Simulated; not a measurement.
SrMg2, 6 atoms in the cell. Symmetry: P-3m1, No. 164, trigonal system. Conventional cell: a = 4.002 Å, b = 4.002 Å, c = 15.095 Å, α = 90.00°, β = 90.00°, γ = 120.00°. Sr (site symmetry 3m) has 3 Mg at 3.59 Å and 6 Sr at 4.00 Å as nearest neighbours. Mg (site symmetry 3m) is surrounded by 6 Mg at 3.04 to 3.10 Å. Mg (site symmetry 3m) has 3 Mg at 3.10 Å as nearest neighbours. The cell comes from a database or a generator and needn't be the stable form of this composition. The cell isn't the ideal one: another cell of the same crystal, with 6 atoms.

| Property | Result |
| --- | --- |
| Program | unnamed code |
| Task | density of states |
| Functional | BLYP |
| Potentials or basis | built-in PAW |
| Cutoff | 420 eV (not typed: the program's choice for these potentials) |
| k mesh | 8 × 8 × 2 |
| Occupations | tetrahedron |
| Spin | no spin polarisation |

Potentials or basis: built-in PAW.

Run with:

```sh
$ dft run input.yaml --threads 2 --pin off --max-ram 5632MiB --backend cpu --events-out ev --progress --plain --runs-dir out
```

Hardware: 2 threads of Arm Neoverse V2, with other jobs on the host.

Task: How long does it take, and how much memory?

Result: Wall time 7.9 s on 2 threads of Arm Neoverse V2, on a shared host, peak memory 0.5 GiB. Counts: scf iterations 10, plane waves 4119, k points 20, bands 45.
